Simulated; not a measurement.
**MnV, one cell by several methods**

```xyz
2
Lattice="2.8558 0.0000 0.0000 0.0000 2.8558 0.0000 0.0000 0.0000 2.8558" Properties=species:S:1:pos:R:3 pbc="T T T"
Mn    0.0000    0.0000    0.0000
V     1.4279    1.4279    1.4279
```

Atoms are numbered in the order listed.

Conventional cell: a = 2.856 Å, b = 2.856 Å, c = 2.856 Å, α = 90.00°, β = 90.00°, γ = 90.00°. Around Mn (atom 1) lie 8 V at 2.47 Å. V (atom 2) has 8 Mn at 2.47 Å as nearest neighbours.

The cell is the one relaxed in the Materials Project (mp-316), not relaxed further here; entries there can be hypothetical.

Spin polarisation is left out, and whether a magnetic state lies lower isn't shown here.

Methods: DFT, r2SCAN, PAW with the program's default frozen-core files, scalar-relativistic; DFT, r2SCAN, all-electron LAPW, scalar-relativistic.

For PAW: a Γ-centred 14×14×14 k mesh, Fermi–Dirac smearing of 0.08 eV, cutoff 500 eV, no spin polarisation; the PAW files were made with PBE, and the program remakes their frozen cores for this functional. LAPW targets a basis error of 0.5 meV/atom. The runs share mesh, smearing and spin set-up. Plane-wave (PAW) pressures include the program's estimate of the Pulay term.

Stress and pressure are positive in compression.

Levels count from the Fermi level.

PAW results:

| quantity | PAW |
| --- | --- |
| pressure (GPa) | -0.52 |
| highest filled level at X (eV) | -0.849 |
| lowest empty level at X (eV) | 0.054 |
| highest filled level at R (eV) | -2.377 |
| lowest empty level at R (eV) | 1.259 |

(1) What does full-potential LAPW give for the same quantities?

## Answers

(1) 
| quantity | LAPW |
| --- | --- |
| pressure (GPa) | -0.63 |
| highest filled level at X (eV) | -0.849 |
| lowest empty level at X (eV) | 0.053 |
| highest filled level at R (eV) | -2.375 |
| lowest empty level at R (eV) | 1.260 |

Of two timed runs behind this (inputs of 2 atoms), the shorter needed 46 s of wall time and the longer 69 s, on one thread (processor not recorded). The program was a development build.
